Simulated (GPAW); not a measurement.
# BaO (Fm-3m) in GPAW: notebook, part 2 of 2

GPAW 26.7.0.

## Step 4: Dielectric tensor, PBE

This run uses another cell than the first one, of 22.04 Å³/atom, 1.039 times its volume.

Contents of run.py:

```python
import numpy as np
from ase import Atoms
from ase.dft.bandgap import bandgap
from ase.io import write
from gpaw import GPAW, PW
from gpaw.response.df import DielectricFunction

atoms = Atoms(['Ba', 'O'],
              cell=[[0.0, 2.8039352617, 2.8039352617],
                    [2.8039352617, 0.0, 2.8039352617],
                    [2.8039352617, 2.8039352617, 0.0]],
              scaled_positions=[[0.0, 0.0, 0.0],
                                [0.5, 0.5, 0.5]],
              pbc=True)

calc = GPAW(mode=PW(600),
            xc='PBE',
            kpts={'size': (7, 7, 7), 'gamma': True},
            occupations={'name': 'fermi-dirac', 'width': 0.001},
            nbands=16,
            convergence={'density': 1e-06},
            maxiter=150,
            txt='gpaw.txt')
atoms.calc = calc
energy = atoms.get_potential_energy()
calc.write('gs.gpw')
write('result.traj', atoms)
print(f'Energy: {energy:.6f} eV')
print('Fermi level:', round(calc.get_fermi_level(), 4), 'eV')
print(f'Gap: {bandgap(calc)[0]:.4f} eV, direct: {bandgap(calc, direct=True)[0]:.4f} eV')

for size in [(21, 21, 21)]:
    name = 'x'.join(str(n) for n in size)
    dense = calc.fixed_density(kpts={'size': size, 'gamma': True},
                               nbands=34, convergence={'bands': 28, 'eigenstates': 1e-7},
                               update_fermi_level=True, txt=f'dense-{name}.txt')
    dense.write(f'{name}.gpw', mode='all')
    df = DielectricFunction(f'{name}.gpw', frequencies=np.array([0.0]), hilbert=False, eta=0.001,
                            ecut=80, nbands=28, intraband=False, txt=f'df-{name}.txt')
    for xc in ['RPA']:
        for direction in ['x', 'y', 'z', [0, 1, 1], [1, 0, 1], [1, 1, 0]]:
            e0, e = df.get_macroscopic_dielectric_constant(xc=xc, direction=direction)
            print(f'{name} {xc} {direction}: {e0:.4f} without, {e:.4f} with local fields')
```

Potentials or basis: GPAW PAW data sets (gpaw-data 1.2.1), pw.

Launch:

```bash
OMP_NUM_THREADS=1 python run.py
```

gpaw.txt:

```text
__  _  _
 | _ |_)|_||  |
 |__||  | ||/\| - 26.7.0

Input parameters:
  mode=PW(ecut=600.0),
  convergence={'density': 1e-06},
  kpts=MonkhorstPack(size=(7, 7, 7), gamma=True),
  maxiter=150,
  nbands=16,
  occupations=Occupations(name='fermi-dirac', width=0.001),
  xc=XC(name='PBE')

Diagonalizing LCAO Hamiltonian
Converting LCAO to pw mode

                O

       Ba

Atoms  # Å, Bohr magnetons
|   | symbol |        x |        y |        z |    initial magnetic moments |
|---|--------|----------|----------|----------|-----------------------------|
| 0 |     Ba | 0.000000 | 0.000000 | 0.000000 | ( 0.0000,  0.0000,  0.0000) |
| 1 |      O | 2.803935 | 2.803935 | 2.803935 | ( 0.0000,  0.0000,  0.0000) |

Unit cell  # Å
| periodic |        x |        y |        z |  lengths |    angles |
|----------|----------|----------|----------|----------|-----------|
|      yes | 0.000000 | 2.803935 | 2.803935 | 3.965363 | 60.000000 |
|      yes | 2.803935 | 0.000000 | 2.803935 | 3.965363 | 60.000000 |
|      yes | 2.803935 | 2.803935 | 0.000000 | 3.965363 | 60.000000 |

Number of symmetries: 48
Symmetry operations  # r_c * U_cc + t_c -> r_c
|    | kind |            matrix            |
|----|------|------------------------------|
|  0 |  σ   |  1, 0, 0,  1, 0,-1,  1,-1, 0 |
|  1 |  C2  |  1, 0, 0,  1,-1, 0,  1, 0,-1 |
|  2 |  E   |  1, 0, 0,  0, 1, 0,  0, 0, 1 |
|  3 |  σ   |  1, 0, 0,  0, 0, 1,  0, 1, 0 |
|  4 |  C4  |  1, 0,-1,  1, 0, 0,  1,-1, 0 |
|  5 |  S6  |  1, 0,-1,  1,-1, 0,  1, 0, 0 |
|  6 |  σ   |  1, 0,-1,  0, 1,-1,  0, 0,-1 |
|  7 |  C3  |  1, 0,-1,  0, 0,-1,  0, 1,-1 |
|  8 |  S6  |  1,-1, 0,  1, 0, 0,  1, 0,-1 |
|  9 |  C4  |  1,-1, 0,  1, 0,-1,  1, 0, 0 |
| 10 |  C3  |  1,-1, 0,  0,-1, 1,  0,-1, 0 |
| 11 |  σ   |  1,-1, 0,  0,-1, 0,  0,-1, 1 |
| 12 |  σ   |  0, 1, 0,  1, 0, 0,  0, 0, 1 |
| 13 |  C4  |  0, 1, 0,  0, 1,-1, -1, 1, 0 |
| 14 |  C3  |  0, 1, 0,  0, 0, 1,  1, 0, 0 |
| 15 |  S6  |  0, 1, 0, -1, 1, 0,  0, 1,-1 |
| 16 |  C2  |  0, 1,-1,  1, 0,-1,  0, 0,-1 |
| 17 |  σ   |  0, 1,-1,  0, 1, 0, -1, 1, 0 |
| 18 |  S4  |  0, 1,-1,  0, 0,-1,  1, 0,-1 |
| 19 |  C4  |  0, 1,-1, -1, 1, 0,  0, 1, 0 |
| 20 |  C3  |  0, 0, 1,  1, 0, 0,  0, 1, 0 |
| 21 |  σ   |  0, 0, 1,  0, 1, 0,  1, 0, 0 |
| 22 |  S6  |  0, 0, 1,  0,-1, 1, -1, 0, 1 |
| 23 |  C4  |  0, 0, 1, -1, 0, 1,  0,-1, 1 |
| 24 |  S4  |  0, 0,-1,  1, 0,-1,  0, 1,-1 |
| 25 |  C3  |  0, 0,-1,  0, 1,-1,  1, 0,-1 |
| 26 |  C2  |  0, 0,-1,  0,-1, 0, -1, 0, 0 |
| 27 |  S6  |  0, 0,-1, -1, 0, 0,  0,-1, 0 |
| 28 |  S4  |  0,-1, 1,  1,-1, 0,  0,-1, 0 |
| 29 |  C4  |  0,-1, 1,  0, 0, 1, -1, 0, 1 |
| 30 |  C2  |  0,-1, 1,  0,-1, 0,  1,-1, 0 |
| 31 |  σ   |  0,-1, 1, -1, 0, 1,  0, 0, 1 |
[... 93 lines left out ...]
    core:    2
    charge:  0.0  # [|e|]
    compensation charges:
      type: gauss
      rc: 0.21  # [Å]
      lmax: 2
    cutoffs:
      filter: 1.17  # [Å]
      core: 0.83  # [Å]
    projectors
    | kind |    occ | energy [eV] | rcut [Å] |
    |------|--------|-------------|----------|
    |   2s |  2.000 |     -23.961 |    0.688 |
    |   2p |  4.000 |      -9.029 |    0.598 |
    |    s |        |       3.251 |    0.688 |
    |    p |        |      18.182 |    0.598 |
    |    d |        |       0.000 |    0.619 |

    Using partial waves for O as LCAO basis

Reference energy: -223318.694812  # eV

eigensolver:
  PPCG
  Converge bands: occupied
  niter=2

density mixing:
  MSR1-Mixer
  Pratt-step length: 0.05
  Maximum mixing coefficient: 0.75
  Old densities: 10
  SVD Regularization: 0.005
  Good broyden scale: 1.0
  Trust region scale: 1.0
  Backstep threshold: 4.0
  History deletion threshold: 6.0
  Fourier metric: weight=20.0, sigma=0.015

occupation numbers:
  Fermi-Dirac:
    width: 0.0010  # eV

poisson solver:
  ecut: 4800.0  # eV

xc functional:
  name: PBE with 2 nearest neighbor stencil

convergence criteria:
- Maximum integral of absolute [dens]ity change: 1e-06 electrons / valence electron
- Maximum [total energy] change in last 3 cyles: 0.0005 eV / valence electron
- Maximum integral of absolute [eigenst]ate change: 4e-08 eV^2 / valence electron
maximum number of iterations: 150

SCF iterations
|iter     | |      energy | eigst |  dens |
|---------|-|-------------|-------|-------|
|iter:   1| |  -13.767111 | +0.29 |       |
|iter:   2| |  -13.187977 | -1.97 | -0.89 |
|iter:   3| |  -11.983281 | -1.32 | -0.95 |
|iter:   4| |  -11.942305 | -2.31 | -1.37 |
|iter:   5| |  -11.944040 | -3.07 | -1.60 |
|iter:   6| |  -11.942935c| -4.16 | -2.33 |
|iter:   7| |  -11.943153c| -4.59 | -2.74 |
|iter:   8| |  -11.943151c| -6.38 | -3.40 |
|iter:   9| |  -11.943151c| -7.17 | -4.02 |
|iter:  10| |  -11.943151c| -7.82c| -4.81 |
|iter:  11| |  -11.943151c| -8.34c| -5.27 |
|iter:  12| |  -11.943151c| -9.53c| -6.27c|

Converged in 12 steps
Energy contributions relative to reference atoms: (reference = -223318.694812)

Energy contributions:
  Kinetic:          11.742897
  Coulomb:          -9.746511
  Zero:              0.102637
  External:          0.000000
  Xc:              -14.042175
  Entropy:          -0.000000
  Spinorbit:         0.000000
  ----------------------------
  Free energy:     -11.943151
  Extrapolated:    -11.943151

dipole moment: (-33.931584, -33.931584, -33.931584)  # |e|*Ang

Fermi level: 7.092
Eigenvalues  # (at kpt = [0.000, 0.000, 0.000])
| band index |      eig [eV] | occ [0-2] |
|------------|---------------|-----------|
|          0 |       -19.197 |     2.000 |
|          1 |        -8.205 |     2.000 |
|          2 |        -3.810 |     2.000 |
|          3 |        -3.810 |     2.000 |
|          4 |        -3.810 |     2.000 |
|          5 |         6.403 |     2.000 |
[... 8 lines left out ...]
|         14 |        16.357 |     0.000 |
|         15 |        24.798 |     0.000 |

Gap: 2.244 eV
Transition (v -> c):
  (s=0, k=15, n=7, [0.43, 0.43, -0.14]) -> (s=0, k=16, n=8, [0.43, 0.43, 0.00])
Direct/indirect transitions are different
Direct gap: 2.336 eV
Transition at: (s=0, k=16, n=7, [0.43, 0.43, 0.00])
# Writing to gs.gpw (mode='')
```

stdout:

```text
Energy: -11.943151 eV
Fermi level: 7.092 eV
Gap: 2.2444 eV, direct: 2.3360 eV
21x21x21 RPA x: 4.3889 without, 3.9878 with local fields
21x21x21 RPA y: 4.3889 without, 3.9878 with local fields
21x21x21 RPA z: 4.3889 without, 3.9878 with local fields
21x21x21 RPA [0, 1, 1]: 4.3889 without, 3.9878 with local fields
21x21x21 RPA [1, 0, 1]: 4.3889 without, 3.9878 with local fields
21x21x21 RPA [1, 1, 0]: 4.3889 without, 3.9878 with local fields
```

Hardware: 1 thread of Arm Neoverse V1, shared host.

Results:

```
Free energy                             : -11.9432 eV
Band gap on the k mesh                  : 2.24 eV, indirect (least direct gap 2.34 eV)
Electronic dielectric tensor (diagonal) : 3.99
```

Electronic dielectric tensor:
```
3.99 0.00 0.00
0.00 3.99 0.00
0.00 0.00 3.99
```

Caveat: the long-wavelength limit can be off by a per cent or two; spin-orbit coupling is left out, which moves the levels of the heavy elements; an odd mesh through Γ misses points on the zone boundary, where band edges often lie.

## Step 5: Overview

| cell | gap on the mesh (eV) |
| --- | --- |
| Fm-3m, 21.21 Å³/atom | 2.13 |
| Fm-3m, 21.63 Å³/atom | 2.19 |
| Fm-3m, 22.04 Å³/atom | 2.24 |

Alike in all rows: task dielectric tensor; level PBE; potentials or basis GPAW PAW data sets (gpaw-data 1.2.1), pw; no spin polarisation; k mesh 7 × 7 × 7; cutoff (eV) 600; smearing fermi-dirac 0.001 eV.

On the cell as given the gap runs from 2.13 eV (PBE) to 2.24 eV (PBE).

Caveats: the long-wavelength limit can be off by a per cent or two; spin-orbit coupling is left out, which moves the levels of the heavy elements; an odd mesh through Γ misses points on the zone boundary, where band edges often lie.

Total energies depend on the potentials used, so only differences within one code and one set of settings carry meaning.
